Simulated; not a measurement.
How much do the gradients of K3HS2O8 depend on the method?

Cell: a computed structure from the Materials Project (it need not be an observed phase), taken as it stands.

```cif
data_K3HS2O8
_symmetry_space_group_name_H-M 'C2/c'
_symmetry_Int_Tables_number 15
_cell_length_a 15.0110
_cell_length_b 5.7769
_cell_length_c 9.9482
_cell_angle_alpha 90.000
_cell_angle_beta 102.852
_cell_angle_gamma 90.000
loop_
_atom_site_label
_atom_site_type_symbol
_atom_site_symmetry_multiplicity
_atom_site_Wyckoff_symbol
_atom_site_fract_x
_atom_site_fract_y
_atom_site_fract_z
K1 K 4 e 0.5000 0.2529 0.2500
K3 K 8 f 0.6925 0.7295 0.1523
H H 4 b 0.5000 0.0000 0.5000
S S 8 f 0.3841 0.2236 0.5370
O13 O 8 f 0.3457 0.0222 0.5968
O17 O 8 f 0.8730 0.9415 0.6085
O21 O 8 f 0.4888 0.8205 0.0582
O25 O 8 f 0.3474 0.7603 0.8860
```

One atom of each set is listed; the run and its k-mesh use a cell of 28 atoms with edges of 8.04, 8.04, 9.95 Å.

First run. Level of theory: DFT, PBE, plane waves and PAW, scalar-relativistic, 420 eV cutoff, Γ-centred 4×4×3 k-points, Fermi–Dirac smearing 0.02 eV.

```tsv
site	V_zz (10²¹ V/m²)	η
K1	-1.50	0.30
K3	0.75	0.38
H	-0.35	0.98
S	3.15	0.15
O13	13.12	0.05
O17	13.05	0.04
O21	13.66	0.55
O25	13.17	0.05
```

Second run. The same atoms and settings, except that the functional is r2SCAN and the cutoff is 500 eV.

Task: What does the second run give?

Result: 

| site | V_zz | η | change of V_zz |
| --- | --- | --- | --- |
| K1 | -1.65 | 0.32 | -0.15 |
| K3 | 0.77 | 0.36 | +0.02 |
| H | -0.28 | 0.44 | +0.07 |
| S | 3.40 | 0.16 | +0.25 |
| O13 | 13.58 | 0.05 | +0.46 |
| O17 | 13.51 | 0.04 | +0.46 |
| O21 | 14.12 | 0.55 | +0.46 |
| O25 | 13.65 | 0.04 | +0.48 |

The largest change of V_zz is on O25, from 13.17 to 13.65. In per cent, |V_zz| changes by +2 to +10 on K, +8 on S, +3 to +4 on O (all sites that start above 0.5). Where |V_zz| stays above 0.1, η moves most on H, from 0.98 to 0.44.

For the second run: The largest force is 0.5 eV/Å, so the atoms aren't at the calculated equilibrium and relaxing them would move these values.

Cost: of two timed runs behind this (inputs of 28 atoms), the shorter took 97 s of wall time and the longer 2.9 min, on one thread of Arm Neoverse V2. Launch command: `dft run input.yaml --threads 1 --pin off --max-ram 2560MiB --backend cpu --events-out ev --progress --plain --runs-dir out`. The hosts were shared with other jobs. The program was a development build.
